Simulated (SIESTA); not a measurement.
V2Mo3 in SIESTA: convergence with basis size

Slab: V2Mo3, a slab with vacuum.

```xyz
5
Lattice="2.7036 0.0000 0.0000 -0.9554 2.5292 0.0000 0.0000 0.0000 23.4580" Properties=species:S:1:pos:R:3 pbc="T T T"
Mo    0.0000    0.0000    7.5000
V     0.8741    1.2646    9.6145
Mo    0.0000    0.0000   11.7290
V     0.8741    1.2646   13.8435
Mo    0.0000    0.0000   15.9580
```

- Program: SIESTA 5.4.2
- Task: single point
- Functional: PBE
- Potentials or basis: PseudoDojo 0.4 standard (PBE files)
- Basis: SZ (energy shift 0.003 Ry)
- Grid cutoff: 800 Ry
- Energy shift: 0.003 Ry
- k mesh: 6 × 6 × 1
- Occupations: fermi-dirac, width 0.05 eV
- Spin: collinear spin, ferromagnetic start
- Starting moments: [1.0, 2.0, 1.0, 2.0, 1.0] μB

These are the settings of the first run; the series varies basis size, with any setting tied to it.

Hardware: 1 thread of Arm Neoverse V2, on a shared host.

| basis size | energy less the tightest run, at zero smearing (meV/atom) | largest force (eV/Å) | SCF cycles | CPU time (s) | peak memory (GiB) |
| --- | --- | --- | --- | --- | --- |
| SZ | 1427.46 | 0.478 | 24 | 130 | 0.47 |
| SZP | 303.16 | 0.460 | 29 | 440 | 0.67 |
| DZ | 164.49 | 0.389 | 35 | 270 | 0.55 |
| DZP | 28.84 | 0.440 | 28 | 590 | 0.76 |
| DZDP | 0.00 | 0.457 | 27 | 860 | 0.88 |

Not settled before the last step: the energy (to 1 meV/atom), the largest force (to 0.005 eV/Å). The tightest run that finished is the yardstick and may itself not be fully converged.

Caveat, for the tightest run too: the k mesh is coarse (spacing up to 0.41 Å⁻¹), so the values aren't converged.
